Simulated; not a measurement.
Take a crystal in which K has been replaced by Na on all its sites, with the cell rescaled by a rough guess (in some cases also distorted within its space group) and nothing relaxed:

```
Na Br O
1.0
     4.79379    0.00000    0.00000
     0.00000    4.79379    0.00000
     0.00000    0.00000    4.79379
Na Br O
3 1 1
Cartesian
  0.0000 0.0000 2.3969
  0.0000 2.3969 0.0000
  2.3969 0.0000 0.0000
  2.3969 2.3969 2.3969
  0.0000 0.0000 0.0000
```

Computed with DFT PBE, scalar-relativistic, plane waves, PAW.

Plane waves to 420 eV, a k mesh through Γ of 6×6×6 on the computed 5-atom cell and Gaussian smearing (0.02 eV); no spin polarisation.

(1) What pressure does the cell carry?

(2) Is it a metal on this mesh?

(3) What is its energy against the elements in their standard states?

Answers

(1) The pressure is -2.9 GPa (positive in compression), so the cell would contract.

(2) No: the gap is 1.57 eV, the least direct gap 1.57 eV.

(3) -1.356 eV/atom at this unrelaxed geometry, with the elements in the same functional.

Run times: 4 timed runs behind this took 2.2 to 39 s of wall time each, on one thread (processor not recorded). For example: PBE single point, 3.7 s. The program was a development build.
